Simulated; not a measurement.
# B2Ru (Pmmn): reference runs

Reference runs on B2Ru: the cell as given and a disturbed copy.

All numbers are computed with an electronic-structure code; they aren't measurements. Logs are shortened: lines on timing, memory, paths and dates and some standing lists are left out, and cuts for length are marked.

## (1) Starting point

It takes space group Pmmn (No. 59, orthorhombic). The conventional cell has a = 2.865 Å, b = 4.645 Å, c = 4.045 Å, α = 90.00°, β = 90.00°, γ = 90.00°. Ru (site symmetry mm2) has 8 B at 2.16 to 2.25 Å as nearest neighbours. Around B (site symmetry m) lie 3 B at 1.77 to 1.90 Å.

## (2) Single point, PBEsol

File input.yaml:

```yaml
crystal:
  lattice:
    - [2.865, 0.0, 0.0]
    - [0.0, 4.645, 0.0]
    - [0.0, 0.0, 4.045]
  atoms:
    - { symbol: Ru, position: [0.5, 0.5, 0.1508] }
    - { symbol: Ru, position: [0.0, 0.0, 0.8492] }
    - { symbol: B, position: [0.5, 0.691, 0.639] }
    - { symbol: B, position: [0.5, 0.309, 0.639] }
    - { symbol: B, position: [0.0, 0.191, 0.361] }
    - { symbol: B, position: [0.0, 0.809, 0.361] }
kpoints:
  mp_grid: { grid: [9, 6, 7] }
scf:
  occupations: { method: fermi_dirac, width: 0.05 }
hamiltonian:
  xc: pbesol
  pseudopotentials: { kind: all_electron, lapw: { basis_error: 0.001 } }
output:
  forces: true
  stress: true
  eigenvalues: true
  populations: true
```

Potentials or basis: all-electron LAPW, scalar-relativistic.

Command:

```bash
dft run input.yaml --threads 4 --pin off --max-ram 12288MiB --backend cpu --events-out ev --progress --plain --runs-dir out
```

Log:

```text
Warning: RAYON_NUM_THREADS=4 ignored (pool sized by the plan → 4); use --threads N
Ru: projections on atomic orbitals take those of the free atom 1s2 2s2 2p6 3s2 3p6 3d10 4s2 4p6 4d7 5s1, of charge +0.00 (hamiltonian.pseudopotentials.projection_atoms)
B: projections on atomic orbitals take those of the free atom 1s2 2s2 2p1, of charge +0.00 (hamiltonian.pseudopotentials.projection_atoms)
LAPW: plane waves up to 8.911 Å⁻¹, error target 1.0e-3 eV per atom; small_component_spin mean_spin; B in spheres of 0.885 Å, 5 of its electrons in bands, Dirac shells []; Ru in spheres of 1.280 Å, 32 of its electrons in bands, Dirac shells [] (how accurate: hamiltonian.pseudopotentials.lapw.basis_error, Limitations)
Engine: dft, aarch64-unknown-linux-gnu
Pseudopotentials: kind: all_electron
Pseudopotential: Ru, LAPW, valence charge 32, lapw/all_electron/scalar/gaussian/Ru, Koelling and Harmon's equation, gaussian nucleus
Pseudopotential: B, LAPW, valence charge 5, lapw/all_electron/scalar/gaussian/B, Koelling and Harmon's equation, gaussian nucleus
Functional definition: PBEsol
  exchange = pbesol_x
  correlation = pbesol_c
Crystal: 6 atoms, lattice volume = 53.831 Å³
Basis set: ecut = 302.54043201163324 eV, 627 PW (Γ), exchange–correlation at level 2
Bands: 51, of which v1, the nominal top of the filled ones, is band 42 counted from 1 (41 counted from 0)
Symmetry: 8 space group operations
Space group: Pmmn (ITA 59), of the structure as read, at distance tolerance 3.8e-5 Å
k-points: 80 of 378
Non-local potential: Ru, projectors of the file, none
Non-local potential: B, projectors of the file, none
Initial density: superposition of atomic densities (chi_scale 0.1, normalization cell, long waves kept (reshape's long-wave potential 0.00 eV rms))
Initial wavefunctions: plane waves of lowest kinetic energy (no species holds an atomic orbital)
Functional: x = pbesol(κ = 0.804, μ = 0.12345679012345678), c = pbesol(β = 0.046)
iter 1 solved again at ethr=2.01e-2 eV; its pass at ethr=1.00e-1 eV (dr2=1.68e1 eV) is discarded
SCF iter   1: F=—  HF=-249165.870876 eV  |F-HF|=—  |Δ(HF+E_count)|=         —  Δρ=1.34e-1  dr2=1.69e1  ethr=2.01e-2  ⟨swp⟩=2.0  Hψ=26765  notcnv=0
preconditioner: auto → Kerker (q_TF=auto, 2.938 Å⁻¹)  [metal: Δε(μ)=0.054 eV  Ē_g=10.096 eV  σ=0.050 eV  W_gap=0.26  n_scr=20 (ndim 8)  ℏωp=26.8 eV  f_vac=0.000  D(μ)=2.61/eV (n_scr^D=20)]
SCF iter   2: F=—  HF=-249161.761738 eV  |F-HF|=—  |Δ(HF+E_count)|=    4.11e0  Δρ=5.32e-2  dr2=2.08e0  ethr=2.01e-2  ⟨swp⟩=2.9  Hψ=10969  notcnv=0
SCF iter   3: F=—  HF=-249159.976223 eV  |F-HF|=—  |Δ(HF+E_count)|=    1.79e0  Δρ=3.36e-2  dr2=1.04e0  ethr=2.47e-3  ⟨swp⟩=2.7  Hψ=12024  notcnv=0
iter 4 solved again at ethr=8.88e-5 eV; its pass at ethr=1.24e-3 eV (dr2=7.46e-2 eV) is discarded
SCF iter   4: F=—  HF=-249159.793447 eV  |F-HF|=—  |Δ(HF+E_count)|=         —  Δρ=1.09e-2  dr2=7.44e-2  ethr=8.88e-5  ⟨swp⟩=2.0  Hψ=19514  notcnv=0
the basis was enlarged: its passes take 901.1 KiB over the memory plan, 4 of 4 planned eigensolver slots
SCF iter   5: F=—  HF=-249159.728188 eV  |F-HF|=—  |Δ(HF+E_count)|=   6.53e-2  Δρ=2.98e-3  dr2=7.93e-3  ethr=8.86e-5  ⟨swp⟩=2.0  Hψ=12024  notcnv=0
SCF iter   6: F=—  HF=-249159.726640 eV  |F-HF|=—  |Δ(HF+E_count)|=   1.55e-3  Δρ=1.33e-3  dr2=2.13e-3  ethr=9.43e-6  ⟨swp⟩=2.0  Hψ=11422  notcnv=0
SCF iter   7: F=—  HF=-249159.726183 eV  |F-HF|=—  |Δ(HF+E_count)|=   4.57e-4  Δρ=3.83e-4  dr2=1.52e-4  ethr=2.53e-6  ⟨swp⟩=2.0  Hψ=11401  notcnv=0
SCF iter   8: F=—  HF=-249159.726144 eV  |F-HF|=—  |Δ(HF+E_count)|=   3.91e-5  Δρ=1.08e-4  dr2=8.69e-6  ethr=1.81e-7  ⟨swp⟩=2.0  Hψ=11404  notcnv=0
SCF iter   9: F=—  HF=-249159.726142 eV  |F-HF|=—  |Δ(HF+E_count)|=   2.42e-6  Δρ=4.11e-5  dr2=1.39e-6  ethr=1.03e-8  ⟨swp⟩=2.0  Hψ=11401  notcnv=0
SCF iter  10: F=-249159.726141 eV  HF=-249159.726141 eV  |F-HF|=1.71e-8  |Δ(HF+E_count)|=   4.56e-7  Δρ=7.96e-6  dr2=3.79e-8  ethr=1.66e-9  ⟨swp⟩=2.0  Hψ=11401  notcnv=0
SCF 1 converged in 10 iterations: F = -249159.726141 eV  dr2 = 3.79e-8
SCF converged after 10 iterations
Free energy (F): -249159.726141 eV
Harris-Foulkes:  -249159.726141 eV  (|F-HF|=1.71e-8)
Internal energy: -249159.714272 eV  (E = F + TS)
E sigma→0 (E₀):  -249159.720207 eV
Entropy (-TS):   -0.011869 eV (-1.978 meV/atom)
Fermi energy:    18.873787 eV
--- Per-component energies (eV) ---
  E_band       = -11498.384293
  E_kinetic    = 258948.172146
  E_xc         = -7588.049674
  E_electrostatic = -500519.836744  (all electrons and nuclei)
  E_smearing   = -0.011869  (= −TS)
  E_closure    = 0.000000  (closes the sum)
  E_atoms      = -249109.113025  (free atoms, spherical and without spin; not in F)
  Σ components = -249159.726141   (vs F -249159.726141, Δ=0.00e0)
  Basis errors (estimates in eV, not in F): energy 4.4e-4 per atom: plane waves 4.0e-4 (2.2e-4 summed), levels above the bands 2.0e-67, relativity 9.8e-9, radial functions 4.1e-5, core shells 1.4e-7; eigenvalues (radial functions only) 2.2e-6; not estimated: angular momenta, meshes, grids; target (lapw.basis_error) 1.0e-3; muffin-tin radii B 0.885 Å, Ru 1.280 Å
--- Forces (eV/Å), atoms counted from 1 ---
  atom   1  Ru     0.00000000     0.00000000     0.32189336
  atom   2  Ru     0.00000000     0.00000000    -0.32189336
  atom   3  B      0.00000000     0.47061280    -0.11700585
  atom   4  B     -0.00000000    -0.47061280    -0.11700585
  atom   5  B     -0.00000000     0.47061280     0.11700585
  atom   6  B      0.00000000    -0.47061280     0.11700585
  max |Σ_I F_I| component: 1.39e-17 eV/Å
--- Stress (GPa, compression-positive) ---
       -6.531069       0.000000       0.000000
        0.000000      -3.000691       0.000000
        0.000000       0.000000      -4.827582
  P = ⅓ Tr σ = -4.7864 GPa (-47.864 kbar)
--- Band table (eV; the first three rows and the last of 80) ---
  k-point 0: bands = ["-425.1651", "-425.1651", "-425.0370", "-425.0370", "-425.0183", "-425.0183", "-251.4967", "-251.4967", "-251.4761", "-251.4761", "-251.4241", "-251.4241", "-251.3714", "-251.3714", "-251.3483", "-251.3483", "-154.0020", "-153.9980", "-153.9972", "-153.9932", "-54.6043", "-54.5730", "-24.9008", "-24.8618", "-24.6936", "-24.4568", "-24.4035", "-24.3378", "4.9009", "8.8967", "10.0264", "12.1745", "12.5285", "13.6756", "14.4117", "14.8617", "14.9988", "15.7495", "15.8257", "16.6499", "17.1126", "17.7582", "18.8635", "20.6307", "22.7142", "23.2020", "23.2556", "23.8948", "24.8908", "26.3915", "26.4230"]
  k-point 1: bands = ["-425.1651", "-425.1651", "-425.0370", "-425.0370", "-425.0183", "-425.0183", "-251.4967", "-251.4967", "-251.4761", "-251.4761", "-251.4241", "-251.4241", "-251.3714", "-251.3714", "-251.3483", "-251.3483", "-154.0020", "-153.9980", "-153.9972", "-153.9932", "-54.6042", "-54.5731", "-24.9007", "-24.8649", "-24.6924", "-24.4582", "-24.4029", "-24.3382", "5.0706", "9.0680", "9.8714", "11.8444", "12.6097", "14.0810", "14.4203", "14.5123", "15.1025", "15.4379", "15.6544", "16.7637", "17.1549", "17.5963", "19.3166", "20.2843", "22.7867", "22.8829", "23.2174", "23.5605", "24.9208", "26.1599", "26.5461"]
  k-point 2: bands = ["-425.1651", "-425.1651", "-425.0370", "-425.0370", "-425.0183", "-425.0183", "-251.4967", "-251.4967", "-251.4761", "-251.4761", "-251.4241", "-251.4241", "-251.3714", "-251.3714", "-251.3483", "-251.3483", "-154.0020", "-153.9980", "-153.9972", "-153.9932", "-54.6039", "-54.5732", "-24.8996", "-24.8725", "-24.6897", "-24.4613", "-24.4016", "-24.3392", "5.5241", "9.3757", "9.5870", "11.2459", "12.6938", "14.1168", "14.4308", "14.9585", "15.0769", "15.0975", "15.3974", "16.7882", "17.0981", "17.1727", "19.2357", "20.4114", "21.3355", "23.1427", "23.4645", "24.2334", "24.7635", "25.7251", "26.7980"]
  k-point 79: bands = ["-425.1651", "-425.1651", "-425.0370", "-425.0370", "-425.0183", "-425.0183", "-251.4967", "-251.4967", "-251.4761", "-251.4761", "-251.4241", "-251.4241", "-251.3714", "-251.3714", "-251.3483", "-251.3483", "-154.0000", "-154.0000", "-153.9952", "-153.9952", "-54.5626", "-54.5626", "-24.8573", "-24.8573", "-24.7085", "-24.7085", "-24.5046", "-24.5046", "9.2221", "9.2221", "10.2872", "10.2872", "12.3346", "12.3346", "14.5465", "14.5465", "15.1034", "15.1034", "16.1670", "16.1670", "16.3285", "16.3285", "19.5815", "19.5815", "20.3601", "20.3601", "24.6225", "24.6225", "25.6680", "25.6680", "28.3761"]
--- Löwdin populations: 6 sites ---
  site symbol       q [e]
     0     Ru     43.3894
     1     Ru     43.3894
     2      B      5.2757
     3      B      5.2757
     4      B      5.2757
     5      B      5.2757
  spilling = 0.001095 (of n_electrons = 108.000000)
```

It took 23 s on 4 threads of Arm Neoverse V1, shared host; peak memory 0.8 GiB.

What came out:

```yaml
Free_energy: -249159.7261 eV
Pressure: -4.8 GPa
Largest_force: 0.485 eV/Å
Band_gap_on_the_k_mesh: none (metal or under the smearing width)
Loewdin_charges: Ru +0.61; B -0.28 e
```

Forces on the atoms (eV/Å):
```
Ru   0.000  0.000  0.322
Ru   0.000  0.000 -0.322
B    0.000  0.471 -0.117
B    0.000 -0.471 -0.117
B    0.000  0.471  0.117
B    0.000 -0.471  0.117
```

## (3) Single point, PBEsol (atoms moved at random, drawn with an rms of 0.05 Å)

File input.yaml:

```yaml
crystal:
  lattice:
    - [2.865, 0.0, 0.0]
    - [0.0, 4.645, 0.0]
    - [0.0, 0.0, 4.045]
  atoms:
    - { symbol: Ru, position: [0.492755, 0.491338, 0.150722] }
    - { symbol: Ru, position: [0.015661, -0.009828, 0.849632] }
    - { symbol: B, position: [0.490295, 0.691987, 0.641796] }
    - { symbol: B, position: [0.495565, 0.312842, 0.640262] }
    - { symbol: B, position: [0.006081, 0.193174, 0.350591] }
    - { symbol: B, position: [-0.004739, 0.818713, 0.371125] }
kpoints:
  mp_grid: { grid: [9, 6, 7] }
scf:
  occupations: { method: fermi_dirac, width: 0.05 }
hamiltonian:
  xc: pbesol
  pseudopotentials: { kind: all_electron, lapw: { basis_error: 0.001 } }
output:
  forces: true
  stress: true
  eigenvalues: true
  populations: true
```

Potentials or basis: all-electron LAPW, scalar-relativistic.

Command:

```bash
dft run input.yaml --threads 4 --pin off --max-ram 12288MiB --backend cpu --events-out ev --progress --plain --runs-dir out
```

Log:

```text
Warning: RAYON_NUM_THREADS=4 ignored (pool sized by the plan → 4); use --threads N
Ru: projections on atomic orbitals take those of the free atom 1s2 2s2 2p6 3s2 3p6 3d10 4s2 4p6 4d7 5s1, of charge +0.00 (hamiltonian.pseudopotentials.projection_atoms)
B: projections on atomic orbitals take those of the free atom 1s2 2s2 2p1, of charge +0.00 (hamiltonian.pseudopotentials.projection_atoms)
LAPW: plane waves up to 9.211 Å⁻¹, error target 1.0e-3 eV per atom; small_component_spin mean_spin; B in spheres of 0.854 Å, 5 of its electrons in bands, Dirac shells []; Ru in spheres of 1.240 Å, 32 of its electrons in bands, Dirac shells [] (how accurate: hamiltonian.pseudopotentials.lapw.basis_error, Limitations)
Engine: dft, aarch64-unknown-linux-gnu
Pseudopotentials: kind: all_electron
[... 64 lines left out ...]
  k-point 1: bands = ["-425.1731", "-425.1481", "-425.0427", "-425.0258", "-425.0208", "-424.9998", "-251.5052", "-251.4810", "-251.4806", "-251.4581", "-251.4335", "-251.4068", "-251.3759", "-251.3558", "-251.3528", "-251.3317", "-154.0796", "-154.0105", "-153.9413", "-153.9151", "-54.6109", "-54.5655", "-24.9211", "-24.8651", "-24.6876", "-24.4540", "-24.4061", "-24.3318", "5.0744", "8.9905", "9.9122", "11.8744", "12.5960", "14.0762", "14.3415", "14.5435", "15.1000", "15.4779", "15.6543", "16.7092", "17.1471", "17.6333", "19.3365", "20.1973", "22.6960", "22.8690", "23.2648", "23.7191", "24.7585", "26.1897", "26.7280"]
  k-point 2: bands = ["-425.1731", "-425.1481", "-425.0427", "-425.0258", "-425.0208", "-424.9998", "-251.5052", "-251.4810", "-251.4806", "-251.4581", "-251.4335", "-251.4068", "-251.3759", "-251.3558", "-251.3528", "-251.3317", "-154.0796", "-154.0105", "-153.9413", "-153.9151", "-54.6108", "-54.5655", "-24.9220", "-24.8702", "-24.6853", "-24.4570", "-24.4050", "-24.3325", "5.5331", "9.2952", "9.6357", "11.2618", "12.6840", "14.0155", "14.4291", "14.9043", "15.0374", "15.1684", "15.4753", "16.7213", "17.0253", "17.2937", "19.1382", "20.4290", "21.3657", "23.0788", "23.6704", "24.2381", "24.6372", "25.7620", "26.9534"]
  k-point 189: bands = ["-425.1731", "-425.1481", "-425.0427", "-425.0258", "-425.0208", "-424.9998", "-251.5052", "-251.4810", "-251.4806", "-251.4581", "-251.4335", "-251.4068", "-251.3759", "-251.3558", "-251.3528", "-251.3317", "-154.0796", "-154.0105", "-153.9413", "-153.9152", "-54.5790", "-54.5456", "-24.8902", "-24.8475", "-24.6930", "-24.6610", "-24.5456", "-24.5022", "7.8458", "8.9678", "10.6810", "11.3935", "12.2225", "12.8000", "13.4127", "13.7489", "14.3514", "14.5648", "15.9250", "16.0569", "18.8575", "18.9613", "19.7002", "20.0666", "20.9301", "21.6019", "23.6908", "24.5413", "25.9633", "26.3979", "26.7252"]
--- Löwdin populations: 6 sites ---
  site symbol       q [e]
     0     Ru     43.3920
     1     Ru     43.3883
     2      B      5.2869
     3      B      5.2630
     4      B      5.2857
     5      B      5.2654
  spilling = 0.001100 (of n_electrons = 108.000000)
```

Run time: 1.8 min. Hardware: 4 threads of Arm Neoverse V1, shared host; peak memory 1.3 GiB.

Results:

```yaml
Free_energy: -249159.5640 eV
Pressure: -3.5 GPa
Largest_force: 1.715 eV/Å
Band_gap_on_the_k_mesh: none (metal or under the smearing width)
Loewdin_charges: Ru +0.61; B -0.29, -0.26, -0.27 e
```

Forces on the atoms (eV/Å):
```
Ru   0.084  0.933  0.440
Ru  -0.548  1.189 -0.102
B    0.463  0.116 -0.421
B    0.250 -0.950 -0.097
B   -0.264  0.246  0.946
B    0.014 -1.534 -0.766
```

Levels at points of the mesh, in eV from the Fermi level:
```csv
k point,band 40,band 41,band 42,band 43,band 44,band 45
"(0.00, 0.00, 0.00)",-2.25,-1.73,-1.07,0.03,1.74,3.67
"(0.00, -0.50, 0.00)",-2.82,-2.17,-2.07,2.11,2.20,2.51
```
